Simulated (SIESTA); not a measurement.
Crystal: BiClO.

```xyz
6
Lattice="3.8855 0.0000 0.0000 0.0000 3.8855 0.0000 0.0000 0.0000 7.3489" Properties=species:S:1:pos:R:3 pbc="T T T"
Bi    0.0000    1.9428    4.9308
Bi    1.9428    0.0000    2.4181
Cl    1.9428    0.0000    6.2671
Cl    0.0000    1.9428    1.0818
O     1.9428    1.9428    3.6745
O     0.0000    0.0000    3.6745
```

Base run:

* Program: SIESTA 5.4.2
* Functional: PBEsol
* Potentials or basis: PseudoDojo 0.4 standard (PBEsol files)
* Basis: DZP (energy shift 0.003 Ry; two zetas on semicore shells)
* Grid cutoff: 800 Ry
* Energy shift: 0.003 Ry
* k mesh: 7 × 7 × 4
* Occupations: fermi-dirac, width 0.05 eV
* Spin: no spin polarisation

Its results: band gap on the k mesh 2.43 eV, indirect (least direct gap 2.80 eV); pressure 2.5 GPa; largest force 0.711 eV/Å.

Q: The run is repeated on the same cell with these changes: functional from PBEsol to LDA; potentials or basis from PseudoDojo 0.4 standard (PBEsol files) to PseudoDojo 0.4 standard (LDA files). What comes out?

A: Band gap on the k mesh 2.41 eV, indirect (least direct gap 2.75 eV); pressure -0.5 GPa; largest force 0.481 eV/Å.

Caveats: spin-orbit coupling is left out, which as a rule narrows the gap of such compounds by several tenths of an eV; the basis of atomic orbitals isn't converged, which shifts pressures, moduli and gaps.

Not every run made on this cell is shown here.

Wall times with 6 atoms in the input: LDA band structure, 1.8 min; PBEsol band structure, 1.9 min. They ran on one thread of Arm Neoverse V1. Launch command of the longer: `siesta BiClO.fdf > BiClO.out 2>&1`. This isn't a like-for-like benchmark. The hosts were shared with other jobs, which can slow a run.
